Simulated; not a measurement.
# YAu: one atom moved over a plane

Method: DFT PBEsol, scalar-relativistic, plane waves, PAW. Cutoff 420 eV, Γ-centred 14×14×14 k-points, Gaussian smearing of 0.15 eV. Spin–orbit coupling is left out, which can shift energies with elements as heavy as these. No spin polarisation. Energies are free energies at this smearing, counted from the undisturbed cell; pressure is positive in compression.

Zero of the scan (as given, not relaxed at this level; it stands at -0.6 GPa, and it needn't be the usual structure):

```xyz
2
Lattice="3.5590 0.0000 0.0000 0.0000 3.5590 0.0000 0.0000 0.0000 3.5590" Properties=species:S:1:pos:R:3 pbc="T T T"
Y     1.7795    1.7795    1.7795
Au    0.0000    0.0000    0.0000
```

Atom 1 (Y) is moved by p along (0.707, 0.707, 0.000) and q along (0.000, 0.000, 1.000) (Å), all else fixed. Points are written (p, q).

Energy above the undisturbed cell in eV/cell (a dash: not computed):

```csv
p \ q,-0.300,-0.150,0.000,0.150,0.300
-0.300,0.26,0.15,0.11,0.15,0.26
-0.150,0.14,0.05,0.03,0.05,0.14
0.000,0.11,0.03,0.00,0.03,0.11
0.150,0.14,0.05,0.03,0.05,0.14
0.300,0.26,0.15,0.11,0.15,0.26
```

Pressure in GPa:

| p \ q | -0.300 | -0.150 | 0.000 | 0.150 | 0.300 |
| --- | --- | --- | --- | --- | --- |
| -0.300 | 4.0 | 2.2 | 1.6 | 2.2 | 4.0 |
| -0.150 | 2.1 | 0.5 | -0.1 | 0.5 | 2.1 |
| 0.000 | 1.5 | -0.1 | -0.6 | -0.1 | 1.5 |
| 0.150 | 2.1 | 0.5 | -0.1 | 0.5 | 2.1 |
| 0.300 | 4.0 | 2.2 | 1.6 | 2.2 | 4.0 |

Time and hardware: 9 of the runs behind this (PBEsol single point; inputs of 2 atoms) took 6.7 to 40 s of wall time each (median 22 s), on one thread of Arm Neoverse V1 or Arm Neoverse V2. Launch command: `dft run input.yaml --threads 1 --pin off --max-ram 2560MiB --backend cpu --events-out ev --progress --plain --runs-dir out`. The hosts were shared, and the program was a development build.
